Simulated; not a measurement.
Runs of the program on FeO. It takes space group I4/mmm (No. 139, tetragonal). Conventional cell: a = 3.204 Å, b = 3.204 Å, c = 4.167 Å, α = 90.00°, β = 90.00°, γ = 90.00°. Fe (site symmetry 4/mmm) has 6 O at 2.08 to 2.27 Å as nearest neighbours. O (site symmetry 4/mmm) is surrounded by 6 Fe at 2.08 to 2.27 Å. The cell comes from a database or a generator and needn't be the stable form of this composition.

```csv
task,level,potentials or basis,cutoff (eV),basis error allowed,pressure (GPa),moment (μB)
band structure,PBEsol,"all-electron LAPW, inner shells corrected to Dirac's equation",376,0.001 eV/atom,-16.2,4.00
single point,PBEsol,"all-electron LAPW, scalar-relativistic",376,0.001 eV/atom,-16.2,4.00
band structure,PBEsol,"all-electron LAPW, non-relativistic",376,0.001 eV/atom,-15.4,4.00
band structure,PBEsol,all-electron PAW datasets made for the crystal,420,-,-16.2,4.00
band structure,r2SCAN,"all-electron LAPW, scalar-relativistic",376,0.001 eV/atom,(a),4.00
band structure,LDA,"all-electron LAPW, scalar-relativistic",375,0.001 eV/atom,-22.5,4.00
```

Alike in all rows: spin collinear, ferromagnetic start; cell as given; k mesh 12 × 12 × 12; smearing fermi-dirac 0.05 eV.

Task: Fill in the values left out.

Result: (a) -11.8.

Caveats: a cell with one magnetic atom can't hold antiferromagnetic order, which such compounds often take.

Not every run made on this cell is shown here.

Wall-clock times with 2 atoms in the input: PBEsol single point, 11 s; PBEsol band structure (3 runs), 28 to 37 s each; LDA band structure, 88 s; r2SCAN band structure, 16 min. They ran on 2 threads of various AMD EPYC, Arm Neoverse and Intel Xeon processors. Each time covers all that its run computed. The hosts were shared with other jobs. The program was a development build.
